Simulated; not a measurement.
A 3-atom cell of PtSeS (P3m1) from a materials database at its r2SCAN+rVV10 geometry. One HSE06 run serves as the base. The settings are then varied one at a time, some on purpose to values that make no sense. Doubtful ones may also carry a cap on iterations. All numbers are computed, and spin polarisation is off unless an edit sets a moment.

Base input:
```yaml
crystal:
  lattice:
    - [3.6419183318, 0.0, 0.0]
    - [-1.8209591659, 3.1539937938, 0.0]
    - [0.0, 0.0, 5.1721003778]
  atoms:
    - { symbol: Pt, position: [0.3333333333, 0.6666666667, 0.0079363738] }
    - { symbol: Se, position: [0.0, 0.0, 0.7517038697] }
    - { symbol: S, position: [0.6666666667, 0.3333333333, 0.2403597565] }
kpoints:
  mp_grid: { grid: [6, 6, 2] }
hamiltonian:
  xc: hse06
scf:
  occupations: { method: fixed }
  n_extra_bands: 4
output:
  forces: true
  stress: true
  eigenvalues: true
  write_density: true
  write_potential: true
  elf: true
  volumetric_format: npy
```

Base results:
```
Basis set: ecut = 420 eV, 1145 PW (Γ)
Symmetry: 6 space group operations
Space group: P3m1 (ITA 156)
k-points: 14 of 72 (time reversal used)
Exchange kernel: α = 0.2500, screened, ω = 0.2079 Å⁻¹, Wigner–Seitz truncation, v(0) = 1001.0591 eV·Å³, q-mesh 6×6×2
hybrid SCF converged: 3 outer / 18 inner (+7 warm-up)
Free energy (F): -18899.466676 eV
Fermi energy:    11.495344 eV
--- Forces (eV/Å), atoms counted from 1 ---
  atom   1  Pt      0.00000      0.00000    -0.02588
  atom   2  Se      0.00000      0.00000      0.33683
  atom   3  S       0.00000      0.00000    -0.31094
--- Stress (GPa, compression-positive) ---
       -1.039283       0.000000       0.000000
        0.000000      -1.039283       0.000000
        0.000000       0.000000      -0.040898
  P = ⅓ Tr σ = -0.7065 GPa (-7.065 kbar)
--- Band table (eV; the first three rows and the last of 14) ---
  k-point 0: bands = […, 6.5984, 6.5984, 8.3165, 10.1931, 10.1931, 11.4953, 13.6783, 13.6783, 16.2062, 17.0078]
  k-point 1: bands = […, 6.5707, 6.5707, 8.3263, 9.4725, 9.8866, 9.8866, 14.3729, 14.3729, 17.2230, 18.8964]
  k-point 2: bands = […, 6.2013, 6.4065, 7.8082, 9.3976, 9.9178, 10.9105, 13.2001, 13.6874, 17.5233, 18.3654]
  k-point 13: bands = […, 6.3080, 6.5112, 6.7810, 7.2021, 8.4152, 8.5659, 13.6415, 14.2058, 18.9402, 19.6509]
```
The gap over this mesh is 0.595 eV.

Command: `dft run input.yaml --threads 4 --pin off --max-ram 4608MiB --backend cpu --events-out ev --progress --plain --runs-dir out`. Wall time 31 s on 4 threads of Arm Neoverse N1, on a shared host, load about 0.9 per core; peak host memory 1.2 GiB.

Problem. These lines are set or replaced. What follows?
```yaml
hamiltonian:
  xc: { exchange: pbe, correlation: pbe, exx: { coeff: 0.1, omega: 0.5 } }
```

Solution. That is 10 % exact exchange, screened with ω = 0.5 1/Å, against HSE06's 25 % screened at 0.208 1/Å. The mean stress moves by +3.2 GPa and the gap on the mesh by -0.379 eV (to 0.216). Totals of different functionals aren't comparable.
```
Exchange kernel: α = 0.1000, screened, ω = 0.5000 Å⁻¹, Wigner–Seitz truncation, v(0) = 180.9461 eV·Å³, q-mesh 6×6×2
hybrid SCF converged: 2 outer / 11 inner (+6 warm-up)
Free energy (F): -18896.847548 eV
Fermi energy:    11.744446 eV
--- Forces (eV/Å), atoms counted from 1 ---
  atom   1  Pt      0.00000      0.00000      0.04987
  atom   2  Se      0.00000      0.00000    -0.03602
  atom   3  S       0.00000      0.00000    -0.01383
--- Stress (GPa, compression-positive) ---
        2.785001       0.000000       0.000000
        0.000000       2.785001       0.000000
        0.000000       0.000000       2.042923
  P = ⅓ Tr σ = 2.5376 GPa (25.376 kbar)
```

Problem. What happens with this change?
```yaml
scf:
  convergence: { dr2_threshold: 0.0001 }
  max_iter: 58
```

Solution. It converges in 25 iterations, as the base does. Even so loose a threshold leaves the results unchanged here, which can't be counted on.
```
Warning: scf.convergence.dr2_threshold = 1e-4 eV is looser than this run's default, which is 1e-7 eV or tighter. The error in the forces grows as the threshold's square root, so leave the key out unless less accurate forces are enough
exact exchange: scf.exx.singularity resolves to wigner_seitz, which cuts the screened interaction at the faces of the exchange supercell's Wigner-Seitz cell, so that each pair interacts once, at the shortest of its separations (the periodic images that this […]
```

Problem. Predict the outcome of this edit.
```yaml
hamiltonian:
  xc:
    exchange: pbe
    correlation: pbe
    exx: { coeff: 0.35, omega: 0.2078 }
```

Solution. That is 35 % exact exchange, screened with ω = 0.2078 1/Å, against HSE06's 25 % screened at 0.208 1/Å. The mean stress moves by -1.7 GPa and the gap on the mesh by +0.216 eV (to 0.811). Totals of different functionals aren't comparable. The program warns that on this mesh the truncation of the exchange isn't bounded, so part of the change can be an error of the mesh.
Lines that differ from the base's log, and the results:
```
Exchange kernel: α = 0.3500, screened, ω = 0.2078 Å⁻¹, Wigner–Seitz truncation, v(0) = 1001.6705 eV·Å³, q-mesh 6×6×2
hybrid SCF converged: 3 outer / 20 inner (+7 warm-up)
Free energy (F): -18901.232729 eV
Fermi energy:    11.350374 eV
--- Forces (eV/Å), atoms counted from 1 ---
  atom   1  Pt      0.00000      0.00000    -0.06493
  atom   2  Se      0.00000      0.00000      0.53286
  atom   3  S       0.00000      0.00000    -0.46796
--- Stress (GPa, compression-positive) ---
       -3.089730       0.000000       0.000000
        0.000000      -3.089730       0.000000
        0.000000       0.000000      -1.159369
  P = ⅓ Tr σ = -2.4463 GPa (-24.463 kbar)
--- Band table (eV; the first three rows and the last of 14) ---
  k-point 0: bands = […, 6.0660, 6.0660, 7.8670, 9.9896, 9.9896, 11.3504, 13.7649, 13.7649, 16.3284, 17.2422]
  k-point 1: bands = […, 6.0362, 6.0362, 8.0776, 9.1424, 9.6800, 9.6800, 14.4918, 14.4918, 17.3718, 19.1560]
  k-point 2: bands = […, 5.7214, 5.8680, 7.3860, 9.0797, 9.6736, 10.7370, 13.2769, 13.7911, 17.6957, 18.6300]
  k-point 13: bands = […, 5.9311, 6.1322, 6.2463, 6.8509, 7.9832, 8.1296, 13.7583, 14.3498, 19.2436, 19.8764]
```

Problem. Predict the outcome of this edit.
```yaml
hamiltonian:
  xc:
    exchange: pbe
    correlation: pbe
    exx: { coeff: 0.2, omega: 0.2078 }
```

Solution. That is 20 % exact exchange, screened with ω = 0.2078 1/Å, against HSE06's 25 % screened at 0.208 1/Å. The mean stress moves by +0.9 GPa and the gap on the mesh by -0.099 eV (to 0.496). Totals of different functionals aren't comparable. The program warns that on this mesh the truncation of the exchange isn't bounded, so part of the change can be an error of the mesh.
Lines that differ from the base's log, and the results:
```
Exchange kernel: α = 0.2000, screened, ω = 0.2078 Å⁻¹, Wigner–Seitz truncation, v(0) = 1001.6705 eV·Å³, q-mesh 6×6×2
hybrid SCF converged: 2 outer / 13 inner (+7 warm-up)
Free energy (F): -18898.597163 eV
Fermi energy:    11.563675 eV
--- Forces (eV/Å), atoms counted from 1 ---
  atom   1  Pt      0.00000      0.00000    -0.00542
  atom   2  Se      0.00000      0.00000      0.23716
  atom   3  S       0.00000      0.00000    -0.23124
--- Stress (GPa, compression-positive) ---
       -0.001126       0.000000       0.000000
        0.000000      -0.001126       0.000000
        0.000000       0.000000       0.526916
  P = ⅓ Tr σ = 0.1749 GPa (1.749 kbar)
```

Problem. The input is altered as follows. How does the run end?
```yaml
hamiltonian:
  xc:
    exchange: pbe
    correlation: pbe
    exx: { coeff: -0.2, omega: 0.2078 }
```

Solution. It is rejected at once.
```
Error: invalid value for `hamiltonian.xc.exx.coeff`: must be finite and in (0, 1]; got -0.2
```

Spin-orbit coupling is left out, which matters wherever the heavy atoms make up the band edges.

The meshes of the hybrids are coarse, so their gaps aren't converged to the digits shown.
